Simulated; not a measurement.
Cell and atoms are relaxed with the symmetry kept. Start:

Space group R3c:H (No. 161). a = 5.207 Å, b = 5.207 Å, c = 13.965 Å, α = 90.00°, β = 90.00°, γ = 120.00°
```
atom site symmetry x y z
  Ti    6a        3.  0.6667  0.3333  0.3326
  Mn    6a        3.  0.6667  0.3333  0.0529
   O   18b         1  0.0084  0.3831  0.2716
```

Level of theory: DFT PBE+D3(BJ), scalar-relativistic, plane waves, PAW.

Settings: cutoff 420 eV, Γ-centred mesh 6×6×6 on the computed 10-atom cell, Gaussian smearing of 0.02 eV; collinear spin from starting moments 0.15 0.15 4.39 4.39 0 0 0 0 0 0 μB.

**Question.** What does it relax to?

**Answer.** The volume falls by 0.23 Å³/atom to 10.71 Å³/atom, and the energy falls by 2.3 meV/atom. The cell ends with a moment of 10.00 μB (only this magnetic start was tried). Final structure:
Space group R3c:H (No. 161). a = 5.180 Å, b = 5.180 Å, c = 13.823 Å, α = 90.00°, β = 90.00°, γ = 120.00°
| atom | site | symmetry | x | y | z |
| --- | --- | --- | --- | --- | --- |
| Ti | 6a | 3. | 0.6667 | 0.3333 | 0.3332 |
| Mn | 6a | 3. | 0.6667 | 0.3333 | 0.0539 |
| O | 18b | 1 | 0.0094 | 0.3832 | 0.2711 |

The state reached may not be the lowest one. The program reads another magnetic order as possibly lower. Moments started parallel, and an antiferromagnetic order may lie lower. An atom lies near a switch of its D3 coefficient C6 between reference coordination numbers, so the dispersion energy changes steeply there and can make or shift the minimum.

Cost: 1 run of about 14 core-minutes, on Arm Neoverse V1 (shared hosts).